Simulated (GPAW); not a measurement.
The system is RbCl.

```
CELL_PARAMETERS angstrom
3.93597 0.00000 0.00000
0.00000 3.93597 0.00000
0.00000 0.00000 3.93597
ATOMIC_POSITIONS crystal
Rb 0.00000 0.00000 0.00000
Cl 0.50000 0.50000 0.50000
```

Measurements of this composition are mostly on another form, of space group No. 225.

- Program: GPAW 26.7.0
- Task: single point
- Functional: PBE
- Potentials or basis: GPAW PAW data sets (gpaw-data 1.2.1)
- Cutoff: 600 eV
- Basis: pw
- k mesh: 7 × 7 × 7
- Occupations: fermi-dirac, width 0.05 eV
- Spin: no spin polarisation

On this cell: pressure 0.9 GPa; largest force zero by symmetry; band gap on the k mesh 4.99 eV, indirect (least direct gap 5.06 eV).

The same run follows on a disturbed copy (atoms moved at random, drawn with an rms of 0.05 Å):

```
Rb Cl
1.0
     3.93597    0.00000    0.00000
     0.00000    3.93597    0.00000
     0.00000    0.00000    3.93597
Rb Cl
1 1
Direct
  0.00691 0.01004 0.99409
  0.50768 0.51469 0.51125
```

Problem. What changes?

Solution. The energy moves by +1.1 meV/atom; pressure 0.9 GPa; largest force 0.063 eV/Å; band gap on the k mesh 4.99 eV, indirect (least direct gap 5.06 eV).

Forces in eV/Å, atoms in the order of the input:
```
Rb   0.003  0.017  0.061
Cl  -0.003 -0.017 -0.061
```

Caveats: an odd mesh through Γ misses points on the zone boundary, where band edges often lie.

Cost: of two timed runs behind this (PBE single point; inputs of 2 atoms), the shorter needed 18 s of wall time and the longer 73 s, on one thread of Arm Neoverse V2 or Intel Xeon Platinum 8375C (Ice Lake). The hosts were shared with other jobs, which can slow a run.
